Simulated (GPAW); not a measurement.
Write an ASE script for GPAW 26.7.0 that does the following.

```
Task                : band structure
Functional          : revPBE
Potentials or basis : the program's PAW data sets (release 1.2.1) made for this functional
Cutoff              : 600 eV
Basis               : pw
k mesh              : 8 × 8 × 8
Occupations         : fermi-dirac, width 0.05 eV
Spin                : no spin polarisation
Maxiter             : 150
Band path           : GXWKGLUWLK,UX
Band points         : 60
```

The structure of SnAs lies in SnAs.xyz:

```xyz
2
Lattice="0.0000000000 2.8405000000 2.8405000000 2.8405000000 0.0000000000 2.8405000000 2.8405000000 2.8405000000 0.0000000000" Properties=species:S:1:pos:R:3 pbc="T T T"
Sn     0.0000000000      0.0000000000      0.0000000000
As     2.8405000000      2.8405000000      2.8405000000
```

One way to write it, as run:

run.py

```python
from ase.dft.bandgap import bandgap
from ase.io import read, write
from ase.units import Bohr, GPa
from gpaw import GPAW, PW
from gpaw.elf import elf_from_dft_calculation

atoms = read('SnAs.xyz')

calc = GPAW(mode=PW(600),
            xc='revPBE',
            kpts={'size': (8, 8, 8), 'gamma': True},
            occupations={'name': 'fermi-dirac', 'width': 0.05},
            nbands=18,
            convergence={'density': 1e-05, 'energy': 1e-05},
            maxiter=150,
            txt='gpaw.txt')
atoms.calc = calc
energy = atoms.get_potential_energy()
forces = atoms.get_forces()
stress = atoms.get_stress()
calc.write('gs.gpw')
write('result.traj', atoms)
print(f'Energy: {energy:.6f} eV')
print('Forces (eV/A):')
print(forces.round(4))
print('Stress (GPa):', (stress / GPa).round(3))
print('Fermi level:', round(calc.get_fermi_level(), 4), 'eV')
print(f'Gap: {bandgap(calc)[0]:.4f} eV, direct: {bandgap(calc, direct=True)[0]:.4f} eV')

# fields on the real-space grid
write('density.cube', atoms, data=calc.get_pseudo_density() * Bohr**3)
write('potential.cube', atoms, data=calc.get_electrostatic_potential())
write('elf.cube', atoms, data=elf_from_dft_calculation(calc).data)

path = atoms.cell.bandpath('GXWKGLUWLK,UX', npoints=60, eps=1e-4)
bs_calc = calc.fixed_density(kpts=path, symmetry='off', nbands=29,
                             convergence={'bands': 'CBM+6.0', 'eigenstates': 1e-6}, txt='bands.txt')
bs = bs_calc.band_structure()
bs.write('bs.json')
print(f'Gap on the path: {bandgap(bs_calc)[0]:.4f} eV')
```

Potentials or basis: the program's PAW data sets (release 1.2.1) made for this functional, pw.

The run is started by

```sh
$ OMP_NUM_THREADS=1 python run.py
```

It gave:

```
Pressure                : 5.9 GPa
Band gap along the path : none (metal or under the smearing width)
```

Caveat: spin-orbit coupling is left out, which moves the levels of the heavy elements.

Run time: 44 s on 1 thread of Arm Neoverse V1, with other jobs on the host, peak memory 0.24 GiB.
